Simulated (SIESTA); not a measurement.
Runs of SIESTA 5.4.2 on Mg2Ge. It takes space group Fm-3m (No. 225, cubic). The conventional cell has a = 6.378 Å, b = 6.378 Å, c = 6.378 Å, α = 90.00°, β = 90.00°, γ = 90.00°. Ge (site symmetry m-3m) has 8 Mg at 2.76 Å as nearest neighbours. Around Mg (site symmetry -43m) lie 4 Ge at 2.76 Å. 

```tsv
potentials or basis	gap on the mesh (eV)	pressure (GPa)
PseudoDojo 0.4 standard (PBE files), TZDP (energy shift 0.003 Ry; two zetas on semicore shells)	-	(a)
PseudoDojo 0.4 standard (PBE files), TZP (energy shift 0.003 Ry; two zetas on semicore shells)	0.28	2.0
PseudoDojo 0.4 standard (PBE files), DZDP (energy shift 0.003 Ry; two zetas on semicore shells)	-	1.9
PseudoDojo 0.4 standard (PBE files), SZP (energy shift 0.003 Ry)	0.20	3.5
PseudoDojo 0.4 standard (PBE files), DZP (energy shift 0.003 Ry; two zetas on semicore shells)	0.20	1.9
```

Alike in all rows: task band structure; level PBE; no spin polarisation; cell as given; k mesh 7 × 7 × 7; smearing fermi-dirac 0.05 eV; grid cutoff 800 Ry; energy shift 0.003 Ry.

**Question.** Estimate the missing entries.

**Answer.** (a) 2.3.

Caveats: the basis of atomic orbitals isn't converged, which shifts pressures, moduli and gaps; the mesh misses the band edges, which the band path finds closer together (some runs).

A k mesh can miss the band edges, and the runs leave out spin-orbit coupling on Ge.

Run times: 5 timed runs behind this (PBE band structure; inputs of 3 atoms) took 25 to 75 s of wall time each (median 45 s), on one thread of Arm Neoverse V2. Launch command of the longest: `siesta Mg2Ge.fdf > Mg2Ge.out 2>&1`. The hosts were shared, so the times are rough.
